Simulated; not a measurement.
# TiH8N2F6, one structure, two calculations

Cell: a Materials Project structure (computed, not necessarily an observed phase), atoms as given.

Space group P-3m1 (No. 164); a = 5.8783, c = 4.6241 Å, γ = 120.00°.

| site | Wyckoff | site symmetry | x | y | z |
| --- | --- | --- | --- | --- | --- |
| Ti | 1a | -3m. | 0.0000 | 0.0000 | 0.0000 |
| H2 | 2d | 3m. | 0.3333 | 0.6667 | 0.0879 |
| H4 | 6i | .m. | 0.2391 | 0.4783 | 0.3862 |
| N | 2d | 3m. | 0.3333 | 0.6667 | 0.3088 |
| F | 6i | .m. | 0.1519 | 0.8481 | 0.7700 |

One atom of each set is listed.

First run. All values are calculated (DFT, PBE, plane waves and PAW, scalar-relativistic, 420 eV cutoff, Γ-centred 4×4×5 k-points, Fermi–Dirac smearing 0.02 eV), not measured.

```json
{"site": "Ti", "V_zz (10²¹ V/m²)": "0.65", "η": "0.00"}
{"site": "H2", "V_zz (10²¹ V/m²)": "3.26", "η": "0.00"}
{"site": "H4", "V_zz (10²¹ V/m²)": "3.15", "η": "0.01"}
{"site": "N", "V_zz (10²¹ V/m²)": "0.47", "η": "0.00"}
{"site": "F", "V_zz (10²¹ V/m²)": "4.42", "η": "0.08"}
```

Second run. The same atoms and settings, except that the functional is r2SCAN and the cutoff is 500 eV.

**Question.** What does the second run give?

**Answer.** 

```csv
site,V_zz,η,change of V_zz
Ti,0.65,0.00,0.00
H2,3.19,0.00,-0.07
H4,3.07,0.01,-0.08
N,0.48,0.00,+0.01
F,4.58,0.07,+0.16
```

The largest change of V_zz is on F, from 4.42 to 4.58. In per cent, |V_zz| changes by 0 on Ti, -2 on H, +4 on F (all sites that start above 0.5).

The lattice is static: at room temperature ammonium may turn and average the couplings of its hydrogen.
For the first run: At this cell the principal stresses reach 5 GPa in size with PBE, which can matter for small gradients. The largest force is 0.3 eV/Å, so the atoms aren't at the calculated equilibrium and relaxing them would move these values.

Timing: of two timed runs behind this (inputs of 17 atoms), the shorter took 9.3 s of wall time and the longer 20 s, on one thread of Arm Neoverse V1. Launch command: `dft run input.yaml --threads 1 --pin off --max-ram 2560MiB --backend cpu --events-out ev --progress --plain --runs-dir out`. The hosts were shared with other jobs. The program was a development build.
